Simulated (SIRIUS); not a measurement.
## CuPd (Skaergaardite) under changes of volume

One of the cells (13.605 Å³/atom); the others are scaled copies at fixed shape and fractional positions:

```
CELL_PARAMETERS angstrom
3.00779 0.00000 0.00000
0.00000 3.00779 0.00000
0.00000 0.00000 3.00779
ATOMIC_POSITIONS crystal
Pd 0.50000 0.50000 0.50000
Cu 0.00000 0.00000 0.00000
```

| Item | Value |
| --- | --- |
| Program | SIRIUS 7.10.0 |
| Functional | PBE |
| Potentials or basis | PseudoDojo 0.4.1 PBE standard (scalar relativistic) |
| Cutoff | 1254 eV |
| Density cutoff | 5016 eV |
| k mesh | 9 × 9 × 9 |
| Occupations | fermi-dirac, width 0.05 eV |
| Spin | no spin polarisation |

```csv
volume (Å³/atom),energy over the lowest point (meV/atom),pressure (GPa)
12.538,?,?
12.805,31.34,12.3
13.072,14.44,8.1
13.605,0.00,0.9
13.872,0.97,-2.0
14.139,6.57,-4.7
```

What does the run at 12.538 Å³/atom give?

Energy over the lowest point 55.83 meV/atom; pressure 17.2 GPa.

Worked out: A Birch-Murnaghan fit of order 3 (a polynomial in V^(-2/3)) to the other rows has its minimum at 13.69 Å³/atom with B0 = V·E''(V) = 155 GPa and B' = 5.3. It gives 55.84 meV/atom at 12.538 Å³/atom, against the run's 55.83, and -dE/dV = 17.2 GPa, against 17.2.

Energies are extrapolated to zero smearing.

Caveats: this set's palladium file may shift the pressure by some GPa.

Cost: 6 timed runs behind this (PBE single point; inputs of 2 atoms) took 56 to 73 s of wall time each (median 68 s), on one thread of Arm Neoverse V1. The hosts were shared, so the times are rough.
